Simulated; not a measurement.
**CaS (Oldhamite) under changes of volume**

One of the cells (22.979 Å³/atom); the others are scaled copies at fixed shape and fractional positions:

```xyz
2
Lattice="0.0000 2.8430 2.8430 2.8430 0.0000 2.8430 2.8430 2.8430 0.0000" Properties=species:S:1:pos:R:3 pbc="T T T"
Ca    0.0000    0.0000    0.0000
S     2.8430    2.8430    2.8430
```

* Program: an electronic-structure code
* Functional: PBEsol
* Potentials or basis: built-in PAW
* Cutoff: 420 eV (not typed: the program's choice for these potentials)
* k mesh: 8 × 8 × 8
* Occupations: fermi-dirac, width 0.05 eV
* Spin: no spin polarisation

| volume (Å³/atom) | energy over the lowest point (meV/atom) | pressure (GPa) | gap on the mesh (eV) |
| --- | --- | --- | --- |
| 21.600 | 4.78 | 2.2 | 2.07 |
| 22.060 | 0.45 | 0.8 | 2.12 |
| 22.519 | 0.00 | -0.5 | 2.18 |
| 22.979 | 3.05 | -1.6 | 2.23 |
| 23.439 | 9.24 | -2.7 | 2.27 |
| 23.898 | 18.27 | -3.6 | 2.32 |
| 24.358 | ? | ? | ? |

Task: What does the run at 24.358 Å³/atom give?

Result: Energy over the lowest point 29.83 meV/atom; pressure -4.4 GPa; gap on the mesh 2.35 eV.

Worked out: A Birch-Murnaghan fit of order 3 (a polynomial in V^(-2/3)) to the other rows has its minimum at 22.34 Å³/atom with B0 = V·E''(V) = 62 GPa and B' = 4.0. It gives 29.88 meV/atom at 24.358 Å³/atom, against the run's 29.83, and -dE/dV = -4.5 GPa, against -4.4. A straight line through the other rows of the gap, of slope 2.47 eV per unit of ln V, extrapolates to 2.37 eV, against the run's 2.35.

Energies are extrapolated to zero smearing.

Caveats: the PAW data sets come from PBE, with cores solved anew for the run's functional, which leaves a small shift of forces and pressure.

A mesh can miss the band edges.

Time and hardware: 7 timed runs behind this (PBEsol single point; inputs of 2 atoms) took 1.1 to 1.6 s of wall time each (median 1.4 s), on one thread of Intel Xeon at 2.3 GHz. Launch command: `dft run input.yaml --threads 1 --pin off --max-ram 3584MiB --backend cpu --events-out ev --progress --plain --runs-dir out`. The hosts were shared with other jobs. The program was a development build.
